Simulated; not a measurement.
Here is a calculation.

input.yaml

```yaml
crystal:
  lattice:
    - [3.6613, 0.0, 0.0]
    - [-1.83065, 3.1707788109, 0.0]
    - [0.0, 0.0, 5.3562]
  atoms:
    - { symbol: Se, position: [0.6666666667, 0.3333333333, 0.75] }
    - { symbol: Se, position: [0.3333333333, 0.6666666667, 0.25] }
    - { symbol: Ni, position: [0.0, 0.0, 0.5], spin: 1.0 }
    - { symbol: Ni, position: [0.0, 0.0, 0.0], spin: 1.0 }
hamiltonian:
  xc: pbesol
  pseudopotentials: { kind: paw }
magnetization:
  spin_polarized: true
kpoints:
  mp_grid: { grid: [8, 8, 5] }
  band_path:
    path:
      - [[0.0, 0.0, 0.0], [0.5, 0.0, 0.0], [0.3333333333, 0.3333333333, 0.0], [0.0, 0.0, 0.0], [0.0, 0.0, 0.5], [0.5, 0.0, 0.5], [0.3333333333, 0.3333333333, 0.5], [0.0, 0.0, 0.5]]
      - [[0.5, 0.0, 0.5], [0.5, 0.0, 0.0]]
      - [[0.3333333333, 0.3333333333, 0.0], [0.3333333333, 0.3333333333, 0.5]]
    npoints: 14
scf:
  occupations: { method: fermi_dirac, width: 0.05 }
  n_extra_bands: 10
output:
  forces: true
  stress: true
  eigenvalues: true
  fatbands: false
```

Potentials or basis: built-in PAW.

Run with:

```sh
$ dft run input.yaml --threads 2 --pin off --max-ram 5120MiB --backend cpu --events-out ev --progress --plain --runs-dir out
```

Task: Predict the band gap on the k mesh.

Result: None (metal or under the smearing width).

Task: Estimate the net moment.

Result: 0.00 μB per cell.

Stress tensor (GPa, compression positive):
```
-5.19  0.00  0.00
 0.00 -5.19  0.00
 0.00  0.00 -8.60
```

Caveat: the PAW data sets come from PBE, with cores solved anew for the run's functional, which leaves a small shift of forces and pressure; the starting moments weren't kept. With open d or f shells a metallic result of PBEsol can be an artefact of self-interaction; +U or a hybrid may open a gap.

Run time: the PBEsol band structure behind this (4 atoms in its input) took 16 s on 2 threads of Arm Neoverse V1, with a peak memory of 0.52 GiB. The host was shared, and the program was a development build.
